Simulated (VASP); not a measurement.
# Ni3Ge (Pm-3m) in VASP: equation of state

Aim: energy against volume of Ni3Ge in PBE, for its equilibrium volume and stiffness.

Everything below comes from runs of VASP 6.6.1. Logs are shortened: lines on timing, memory, paths and dates and some standing lists are left out, and cuts for length are marked.

**1. Starting point**

It takes space group Pm-3m (No. 221, cubic). Conventional cell: a = 3.530 Å, b = 3.530 Å, c = 3.530 Å, α = 90.00°, β = 90.00°, γ = 90.00°. Ge (site symmetry m-3m) has 12 Ni at 2.50 Å as nearest neighbours. Ni (site symmetry 4/mmm) has 4 Ge at 2.50 Å and 8 Ni at 2.50 Å as nearest neighbours.

The cell comes from a database or a generator and needn't be the stable form of this composition.

**2. Equation of state, PBE, collinear spin, ferromagnetic start, 10.34 Å³/atom (volume scaled by 0.94)**

File INCAR:

```
  PREC = Accurate
  ENCUT = 520
  EDIFF = 1E-7
  ISMEAR = -1
  SIGMA = 0.05
  LREAL = False
  LASPH = True
  NELM = 150
  ALGO = Normal
  ISIF = 2
  LWAVE = False
  LCHARG = False
  ISPIN = 2
  MAGMOM = 0 1 1 1
  LORBIT = 11
  LMAXMIX = 4
  GGA = PE
  NBANDS = 34
```

File KPOINTS:

```
Automatic mesh
0
Gamma
  8 8 8
```

File POSCAR:

```
Ni3Ge
1.0
    3.4582662500      0.0000000000      0.0000000000
    0.0000000000      3.4582662500      0.0000000000
    0.0000000000      0.0000000000      3.4582662500
Ge Ni
1 3
Direct
    0.0000000000      0.0000000000      0.0000000000
    0.5000000000      0.5000000000      0.0000000000
    0.0000000000      0.5000000000      0.5000000000
    0.5000000000      0.0000000000      0.5000000000
```

Potentials or basis: VASP PAW PBE potentials, release 64 (Ge_d, Ni).

Started as:

```bash
$ cat potpaw_PBE.64/Ge_d/POTCAR potpaw_PBE.64/Ni/POTCAR > POTCAR
$ mpirun -np 1 vasp_std > vasp.out
```

OUTCAR:

```text
PREC = Accurate
   ENCUT = 520
   EDIFF = 1E-7
   ISMEAR = -1
   LREAL = False
   LASPH = True
   NELM = 150
   ISIF = 2
   ISPIN = 2
   LORBIT = 11
   GGA = PE

 Found     35 irreducible k-points:

 Following reciprocal coordinates:
            Coordinates               Weight
  0.000000  0.000000  0.000000      1.000000
  0.125000  0.000000  0.000000      6.000000
  0.250000  0.000000  0.000000      6.000000
  0.375000  0.000000  0.000000      6.000000
  0.500000  0.000000  0.000000      3.000000
  0.125000  0.125000  0.000000     12.000000
   k-points           NKPTS =     35   k-points in BZ     NKDIM =     35   number of bands    NBANDS=     34
   number of dos      NEDOS =    301   number of ions     NIONS =      4
   total plane-waves  NPLWV =  21952
   dimension x,y,z NGX =    28 NGY =   28 NGZ =   28
   dimension x,y,z NGXF=    56 NGYF=   56 NGZF=   56
   ions per type =               1   3
   NGX,Y,Z   is equivalent  to a cutoff of  13.46, 13.46, 13.46 a.u.
   NGXF,Y,Z  is equivalent  to a cutoff of  26.92, 26.92, 26.92 a.u.
 SYSTEM =  unknown system
   PREC   = accura    normal or accurate (medium, high low for compatibility)
   ISTART =      0    job   : 0-new  1-cont  2-samecut
   ICHARG =      2    charge: 1-file 2-atom 10-const
   ISPIN  =      2    spin polarized calculation?
   LNONCOLLINEAR =      F non collinear calculations
   LSORBIT =      F    spin-orbit coupling
   LASPH  =      T    aspherical Exc in radial PAW
   ENCUT  =  520.0 eV  38.22 Ry    6.18 a.u.   6.43  6.43  6.43*2*pi/ulx,y,z
   NELM   =    150;   NELMIN=  2; NELMDL= -5     # of ELM steps
   EDIFF  = 0.1E-06   stopping-criterion for ELM
   LREAL  =      F    real-space projection
   EDIFFG = 0.1E-05   stopping-criterion for IOM
   NSW    =      0    number of steps for IOM
   IBRION =     -1    ionic relax: 0-MD 1-quasi-New 2-CG
   NFREE  =      0    steps in history (QN), initial steepest desc. (CG)
   ISIF   =      2    stress and relaxation
   ISYM   =      2    0-nonsym 1-usesym 2-fastsym
   POTIM  = 0.5000    time-step for ionic-motion
   TEBEG  =    0.0;   TEEND  =   0.0 temperature during run
   PSTRESS=    0.0 pullay stress
   NELECT =      44.0000    total number of electrons
   NUPDOWN=      -1.0000    fix difference up-down
   EMIN   =  10.00;   EMAX   =-10.00  energy-range for DOS
   EFERMI =   0.00;   METHOD = LEGACY
   ISMEAR =    -1;   SIGMA  =   0.05  broadening in eV -4-tet -1-fermi 0-gaus
   EFERMI_NEDOS =   21; number of points for ismear=-14 and -15
   IALGO  =     38    algorithm
   IMIX   =      4    mixing-type and parameters
     AMIX     =   0.40;   BMIX     =  1.00
     AMIX_MAG =   1.60;   BMIX_MAG =  1.00
  volume/ion in A,a.u.               =      10.34        69.78
  Fermi-wavevector in a.u.,A,eV,Ry     =   1.671221  3.158150 38.000809  2.792981
  Thomas-Fermi vector in A             =   2.756582
   LORBIT       =     11    0 simple, 1 ext, 2 COOP (PROOUT), +10 PAW based schemes
   GGA     = PE    functional components
   LHFCALC =     F    Hartree Fock is set to
   AEXX    =    0.0000 exact exchange contribution
   IVDW    =     0    specifies the selected vdW correction
   LEPSILON=     F    determine dielectric tensor
   LRPA    =     F    only Hartree local field effects (RPA)
 spin polarized calculation
  energy-cutoff  :      520.00
  volume of cell :       41.36
 maximum number of plane-waves:      1141
 NGX is ok and might be reduce to    28
   NGX = 13   NGY = 13   NGZ = 13

 number of electron      43.9999969 magnetization      -0.0018461

 number of electron      43.9999969 magnetization       0.0004888

 Free energy of the ion-electron system (eV)
  ---------------------------------------------------
  ext. energy  EPLUGINS =         0.00000000
  ---------------------------------------------------
  free energy    TOTEN  =       -21.78548707 eV

  energy without entropy =      -21.76832782  energy(sigma->0) =      -21.77690744

 E-fermi :  11.3264     XC(G=0): -13.8517

 val. band max:       11.2635782988   @ k =   0.1250   0.1250   0.0000
 cond. band min:      11.3354524874   @ k =   0.5000   0.3750   0.3750
 fundamental gap:      0.0718741886
 Fermi energy:        11.3263792777

 spin component 1

 k-point     1 :       0.0000    0.0000    0.0000
  band No.  band energies     occupation
      1     -13.4357      1.00000
      2     -13.4357      1.00000
      3     -13.4170      1.00000
      4     -13.4170      1.00000
      5     -13.4170      1.00000
      6      -1.7482      1.00000
[... 26 lines left out ...]
     33      25.3641      0.00000
     34      28.2765      0.00000

 k-point     2 :       0.1250    0.0000    0.0000
  band No.  band energies     occupation
      1     -13.4347      1.00000
      2     -13.4307      1.00000
      3     -13.4170      1.00000
      4     -13.4170      1.00000
      5     -13.4168      1.00000
      6      -1.5616      1.00000
[... 26 lines left out ...]
     33      24.8044      0.00000
     34      28.2814      0.00000

 k-point     3 :       0.2500    0.0000    0.0000
  band No.  band energies     occupation
      1     -13.4326      1.00000
      2     -13.4188      1.00000
      3     -13.4170      1.00000
      4     -13.4170      1.00000
      5     -13.4162      1.00000
      6      -1.0239      1.00000
[... 26 lines left out ...]
     33      25.1953      0.00000
     34      28.2943      0.00000

 k-point     4 :       0.3750    0.0000    0.0000
  band No.  band energies     occupation
      1     -13.4304      1.00000
      2     -13.4169      1.00000
      3     -13.4169      1.00000
      4     -13.4156      1.00000
      5     -13.4069      1.00000
      6      -0.2477      1.00000
[... 26 lines left out ...]
     33      26.4273      0.00000
     34      28.3088      0.00000

 k-point     5 :       0.5000    0.0000    0.0000
  band No.  band energies     occupation
      1     -13.4295      1.00000
      2     -13.4169      1.00000
      3     -13.4169      1.00000
      4     -13.4154      1.00000
      5     -13.4020      1.00000
      6       0.2595      1.00000
[... 26 lines left out ...]
     33      28.3155      0.00000
     34      28.5097      0.00000

 k-point     6 :       0.1250    0.1250    0.0000
  band No.  band energies     occupation
      1     -13.4320      1.00000
      2     -13.4278      1.00000
      3     -13.4173      1.00000
      4     -13.4169      1.00000
      5     -13.4167      1.00000
      6      -1.3773      1.00000
[... 26 lines left out ...]
     33      25.5884      0.00000
     34      29.3767      0.00000

 [... further k-points ...]

 spin component 2

 k-point     1 :       0.0000    0.0000    0.0000
  band No.  band energies     occupation
      1     -13.4357      1.00000
      2     -13.4357      1.00000
      3     -13.4170      1.00000
      4     -13.4170      1.00000
      5     -13.4170      1.00000
      6      -1.7482      1.00000
[... 26 lines left out ...]
     33      25.3641      0.00000
     34      28.2765      0.00000

 k-point     2 :       0.1250    0.0000    0.0000
  band No.  band energies     occupation
      1     -13.4348      1.00000
      2     -13.4307      1.00000
      3     -13.4170      1.00000
      4     -13.4170      1.00000
      5     -13.4168      1.00000
      6      -1.5616      1.00000
[... 26 lines left out ...]
     33      24.8044      0.00000
     34      28.2814      0.00000

 k-point     3 :       0.2500    0.0000    0.0000
  band No.  band energies     occupation
      1     -13.4326      1.00000
      2     -13.4188      1.00000
      3     -13.4170      1.00000
      4     -13.4170      1.00000
      5     -13.4162      1.00000
      6      -1.0240      1.00000
[... 26 lines left out ...]
     33      25.1953      0.00000
     34      28.2942      0.00000

 k-point     4 :       0.3750    0.0000    0.0000
  band No.  band energies     occupation
      1     -13.4304      1.00000
      2     -13.4169      1.00000
      3     -13.4169      1.00000
      4     -13.4156      1.00000
      5     -13.4069      1.00000
      6      -0.2477      1.00000
[... 26 lines left out ...]
     33      26.4273      0.00000
     34      28.3088      0.00000

 k-point     5 :       0.5000    0.0000    0.0000
  band No.  band energies     occupation
      1     -13.4295      1.00000
      2     -13.4169      1.00000
      3     -13.4169      1.00000
      4     -13.4154      1.00000
      5     -13.4020      1.00000
      6       0.2594      1.00000
[... 26 lines left out ...]
     33      28.3155      0.00000
     34      28.5097      0.00000

 k-point     6 :       0.1250    0.1250    0.0000
  band No.  band energies     occupation
      1     -13.4320      1.00000
      2     -13.4278      1.00000
      3     -13.4173      1.00000
      4     -13.4169      1.00000
      5     -13.4167      1.00000
      6      -1.3774      1.00000
[... 26 lines left out ...]
     33      25.5884      0.00000
     34      29.3767      0.00000

 [... further k-points ...]

------------------------ aborting loop because EDIFF is reached ----------------------------------------

  FORCE on cell =-STRESS in cart. coord.  units (eV):
  Direction    XX          YY          ZZ          XY          YZ          ZX
  --------------------------------------------------------------------------------------
  -------------------------------------------------------------------------------------
  Total        6.4587211      6.4587211      6.4587211      0.0000000      0.0000000      0.0000000
  in kB      250.1968481    250.1968481    250.1968481      0.0000000      0.0000000      0.0000000
  external PRESSURE =     250.1968481 kB  Pullay stress =       0.0000000 kB

 VOLUME and BASIS-vectors are now :
 -----------------------------------------------------------------------------
  energy-cutoff  :      520.00
  volume of cell :       41.36
      direct lattice vectors                 reciprocal lattice vectors
     3.458266250  0.000000000  0.000000000     0.289162236  0.000000000  0.000000000
     0.000000000  3.458266250  0.000000000     0.000000000  0.289162236  0.000000000
     0.000000000  0.000000000  3.458266250     0.000000000  0.000000000  0.289162236

 POSITION                                       TOTAL-FORCE (eV/Angst)
 -----------------------------------------------------------------------------------
      0.00000      0.00000      0.00000         0.000000      0.000000      0.000000
      1.72913      1.72913      0.00000         0.000000      0.000000      0.000000
      0.00000      1.72913      1.72913         0.000000      0.000000      0.000000
      1.72913      0.00000      1.72913         0.000000      0.000000      0.000000
 -----------------------------------------------------------------------------------
    total drift:                                0.000000      0.000000      0.000000

  FREE ENERGIE OF THE ION-ELECTRON SYSTEM (eV)
  ---------------------------------------------------
  free  energy   TOTEN  =       -21.7854870674 eV

  energy  without entropy=      -21.7683278157  energy(sigma->0) =      -21.77690744

 total charge

# of ion       s       p       d       tot
------------------------------------------
    1        1.094   1.307  10.177  12.578
    2        0.502   0.609   8.471   9.582
    3        0.502   0.609   8.471   9.582
    4        0.502   0.609   8.471   9.582
--------------------------------------------------
tot          2.599   3.135  35.590  41.324

 magnetization (x)

# of ion       s       p       d       tot
------------------------------------------
    1        0.000  -0.000  -0.000  -0.000
    2       -0.000  -0.000   0.000   0.000
    3       -0.000  -0.000   0.000   0.000
    4       -0.000  -0.000   0.000   0.000
--------------------------------------------------
tot         -0.000  -0.000   0.000   0.000
```

It took 80 s on 1 thread of Intel Xeon Platinum 8488C (Sapphire Rapids), shared host; peak memory 0.22 GiB.

What came out:

```yaml
Free_energy: -21.7855 eV
Pressure: 25.0 GPa
Band_gap_on_the_k_mesh: none (metal or under the smearing width)
Net_moment: 0.00 μB per cell
Valence_electrons_inside_the_program's_atomic_spheres: Ge 12.58; Ni 9.58
```

**3. Equation of state, PBE, collinear spin, ferromagnetic start, 10.56 Å³/atom (volume scaled by 0.96)**

File INCAR:

```
PREC = Accurate
ENCUT = 520
EDIFF = 1E-7
ISMEAR = -1
SIGMA = 0.05
LREAL = F
LASPH = T
NELM = 150
ALGO = Normal
ISIF = 2
LWAVE = F
LCHARG = F
ISPIN = 2
MAGMOM = 0 1 1 1
LORBIT = 11
LMAXMIX = 4
GGA = PE
NBANDS = 34
```

File KPOINTS:

```
regular mesh
0
Gamma
  8 8 8
```

File POSCAR:

```
Ni3Ge
1.0
    3.4826210401      0.0000000000      0.0000000000
    0.0000000000      3.4826210401      0.0000000000
    0.0000000000      0.0000000000      3.4826210401
Ge Ni
1 3
Direct
    0.0000000000      0.0000000000      0.0000000000
    0.5000000000      0.5000000000      0.0000000000
    0.0000000000      0.5000000000      0.5000000000
    0.5000000000      0.0000000000      0.5000000000
```

Potentials or basis: VASP PAW PBE potentials, release 64 (Ge_d, Ni).

Started as:

```bash
$ cat potpaw_PBE.64/Ge_d/POTCAR potpaw_PBE.64/Ni/POTCAR > POTCAR
$ mpirun -np 1 vasp_std > vasp.out
```

Run time: 92 s. Hardware: 1 thread of Intel Xeon Platinum 8488C (Sapphire Rapids), shared host; peak memory 0.22 GiB.

Results (log left out):

```
Free energy                                           : -21.9058 eV
Pressure                                              : 18.9 GPa
Band gap on the k mesh                                : none (metal or under the smearing width)
Net moment                                            : 0.00 μB per cell
Valence electrons inside the program's atomic spheres : Ge 12.54; Ni 9.54
```

(Continued in part 2 of 2.)
